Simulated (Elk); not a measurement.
The system is CdS (Hawleyite).

```xyz
2
Lattice="0.0000 2.9165 2.9165 2.9165 0.0000 2.9165 2.9165 2.9165 0.0000" Properties=species:S:1:pos:R:3 pbc="T T T"
Cd    0.0000    0.0000    0.0000
S     4.3748    4.3748    4.3748
```

Base run:

| Property | Result |
| --- | --- |
| Program | Elk 11.2.3 (patched build) |
| Functional | TB-mBJ |
| Potentials or basis | APW+lo |
| rgkmax | 8 |
| k mesh | 8 × 8 × 8 |
| Occupations | fermi-dirac, width 0.05 eV |
| Spin | no spin polarisation |

Its results: band gap on the k mesh 2.70 eV, direct.

Q: The run is repeated on the same cell with these changes: functional from TB-mBJ to LDA. What comes out?

A: Band gap on the k mesh 0.86 eV, direct.

Caveats: some core charge leaks from the spheres; this is a model potential without an energy functional, so only levels have meaning (some runs).

Wall time of the runs with 2 atoms in the input: LDA band structure, 27 s; TB-mBJ band structure, 1.9 min. They ran on 2 threads of Arm Neoverse V1. The times give a sense of scale, and aren't a controlled comparison. The hosts were shared with other jobs, which can slow a run.
